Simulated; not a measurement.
A plane-wave DFT run (scalar-relativistic PAW potentials unless the input names others): input and command.

```yaml
crystal:
  lattice:
    - [4.4596540465, 0.0, 0.0]
    - [0.0, 2.7208745558, 0.0]
    - [0.0, 0.0, 4.9164430555]
  atoms:
    - { symbol: Mo, position: [0.25, 0.0, 0.1631346445] }
    - { symbol: Mo, position: [0.75, 0.0, 0.8368653555] }
    - { symbol: Pt, position: [0.25, 0.5, 0.6642513093] }
    - { symbol: Pt, position: [0.75, 0.5, 0.3357486907] }
basis:
  ecutwfc: 420
kpoints:
  mp_grid: { grid: [10, 16, 8] }
hamiltonian:
  xc: pbe
  pseudopotentials: { kind: nc }
scf:
  occupations: { method: gaussian, width: 0.1 }
  max_iter: 50
output:
  forces: true
  eigenvalues: true
  stress: true
magnetization:
  spin_polarized: true
  spin_orbit: true
```

```bash
dft run input.yaml --threads 1 --pin off --max-ram 2560MiB --backend cpu --events-out ev --progress --plain --runs-dir out
```

What is wrong with this input?

The program refuses it, because of spin-orbit coupling on scalar files and without noncollinear: true (magnetization: not typed → {"spin_polarized": true, "spin_orbit": true}; hamiltonian.pseudopotentials: not typed → {"kind": "nc"}). Without those keys it is accepted.

Abridged log:
```
Error: 2 input errors — fix all and re-run
  1. inconsistent input (magnetization.spin_orbit, magnetization.noncollinear): true requires noncollinear: true — spin–orbit coupling acts on 2-spinor wavefunctions; set both flags
  2. inconsistent input (magnetization.spin_orbit, hamiltonian.pseudopotentials.kind): true requires a fully-relativistic hamiltonian.pseudopotentials.kind (nc_fr or paw_fr), or kind: all_electron without datasets and paw, which then solves Dirac's equation on LAPW. paw_fr resolves this project's PAW files (source: dft) by j as it reads them
```